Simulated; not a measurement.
**KAgC2: distorted cells**

Level of theory: DFT PBE, scalar-relativistic, plane waves, PAW.

Cutoff 420 eV; k points 6×6×6 on the computed 4-atom cell (Γ-centred); Gaussian smearing, width 0.02 eV; no spin polarisation.

Reference cell:

```
CELL_PARAMETERS angstrom
4.33671 0.00000 0.00000
0.00000 4.33671 0.00000
0.00000 0.00000 5.34355
ATOMIC_POSITIONS crystal
K 0.50000 0.50000 0.50000
Ag 0.00000 0.00000 0.00000
C 0.00000 0.00000 0.61691
C 0.00000 0.00000 0.38309
```

Each variant moves atoms of this cell by the vectors given, if any (Å), and then applies a symmetric strain (tensor components, Cartesian axes). The reference cell isn't relaxed at this level. Energies are per atom at zero smearing, counted from the lowest variant. Pressure is positive in compression.

1. strain (xx yy zz yz xz xy, %) 1.39 1.39 1.14 -0.50 -0.31 0.12; moves: K1 (-0.017, 0.039, -0.036); Ag2 (-0.055, -0.002, 0.071); C3 (-0.211, -0.254, 0.008); C4 (0.284, 0.217, -0.043)
2. strain (xx yy zz yz xz xy, %) -0.53 6.49 -4.48 -1.99 0.00 0.00; moves: K1 (0.000, 0.048, 0.027); Ag2 (0.000, -0.017, 0.029); C3 (0.000, 0.005, 0.033); C4 (0.000, -0.037, -0.088)
3. no strain; moves: C4 (-0.084, -0.208, -0.020)
4. strain (xx yy zz yz xz xy, %) 3.99 3.99 -5.01 0.00 0.00 0.00; moves: C3 (0.000, 0.000, 0.354); C4 (0.000, 0.000, -0.354)
5. strain (xx yy zz yz xz xy, %) 3.77 3.77 -5.23 0.00 0.00 0.00; moves: C3 (0.000, 0.000, 0.141); C4 (0.000, 0.000, -0.141)
6. strain (xx yy zz yz xz xy, %) -1.33 -1.12 0.28 0.46 -0.23 -0.48; moves: K1 (0.117, -0.011, 0.104); Ag2 (-0.049, -0.007, -0.057); C3 (-0.034, 0.013, 0.031); C4 (-0.034, 0.006, -0.078)

| variant | ΔE (meV/atom) | P (GPa) | largest force (eV/Å) | gap on mesh (eV) | space group |
| --- | --- | --- | --- | --- | --- |
| 1 | 430.9 | -6.95 | 9.73 | 1.80 | P1 |
| 2 | 89.4 | 1.90 | 7.26 | 1.77 | Pm |
| 3 | ? | ? | ? | ? | ? |
| 4 | ? | ? | ? | ? | ? |
| 5 | 468.2 | 2.23 | 13.21 | 0.92 | P4/mmm |
| 6 | 86.3 | -3.34 | 7.42 | 1.81 | P1 |

**Question.** Give the withheld rows.

**Answer.**
| variant | ΔE (meV/atom) | P (GPa) | largest force (eV/Å) | gap on mesh (eV) | space group |
| --- | --- | --- | --- | --- | --- |
| 3 | 0.0 | -1.96 | 2.94 | 2.31 | P1 |
| 4 | 2120.7 | 15.07 | 18.27 | 0 | P4/mmm |

Some atoms are far too close here, so the PAW spheres overlap strongly and the numbers are rough. The smearing is narrow for a metal on this mesh.

Timing: 6 timed runs behind this (PBE single point; inputs of 4 atoms) needed 10 to 55 s of wall time each (median 34 s), on one thread (processor not recorded). Launch command: `dft run input.yaml --threads 1 --pin off --max-ram 1331MiB --backend cpu --events-out ev --progress --plain --runs-dir out`. The program was a development build.
